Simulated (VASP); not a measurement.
## MnPt: single point with PBEsol

The system is MnPt.

```
CELL_PARAMETERS angstrom
2.83000 0.00000 0.00000
0.00000 2.83000 0.00000
0.00000 0.00000 3.66000
ATOMIC_POSITIONS crystal
Pt 0.51022 0.50719 0.50277
Mn 0.00312 0.00425 0.99093
```

The cell isn't the ideal one: atoms moved at random, drawn with an rms of 0.05 Å.

* Program: VASP 6.6.1
* Task: single point
* Functional: PBEsol
* Potentials or basis: VASP PAW PBE potentials, release 64 (Pt, Mn_pv)
* Cutoff: 520 eV
* k mesh: 9 × 9 × 7
* Occupations: fermi-dirac, width 0.05 eV
* Spin: collinear spin, ferromagnetic start
* Starting moments: [0.0, 4.0] μB
* Ladder: free
* Further INCAR settings: ALGO = Normal; EDIFF = 1e-07; NBANDS = 22

- Pressure: -3.9 GPa
- Largest force: 0.320 eV/Å
- Band gap on the k mesh: none (metal or under the smearing width)
- Net moment: 4.15 μB per cell
- Site moments: Pt +0.30; Mn +3.70 μB
- Valence electrons inside the program's atomic spheres: Pt 9.36; Mn 11.53

Forces in eV/Å, atoms in the order of the input:
```
Pt  -0.081 -0.033 -0.307
Mn   0.081  0.033  0.307
```

Stress tensor (GPa, compression positive):
```
-2.59  0.01  0.10
 0.01 -2.58  0.04
 0.10  0.04 -6.52
```

Levels at points of the mesh, in eV from the Fermi level:
Spin up:
```
           k point  band 10  band 11  band 12  band 13  band 14  band 15  band 16  band 17  band 18  band 19
(0.00, 0.00, 0.00)    -1.98    -1.32    -0.42    -0.09    -0.09     2.88    10.24    10.42    10.43    16.47
```
Spin down:
| k point | band 6 | band 7 | band 8 | band 9 | band 10 | band 11 | band 12 | band 13 |
| --- | --- | --- | --- | --- | --- | --- | --- | --- |
| (0.00, 0.00, 0.00) | -5.32 | -2.31 | -2.30 | -1.04 | 0.44 | 1.61 | 2.51 | 2.62 |

Wall time 110 s on 1 thread of Intel(R) Xeon(R) 6975P-C (Granite Rapids), on a shared host, peak memory 0.38 GiB.

Caveat: the PAW data sets were made with another functional, which shifts forces and pressure a little. Spin-orbit coupling is left out, which matters for the levels of Pt.
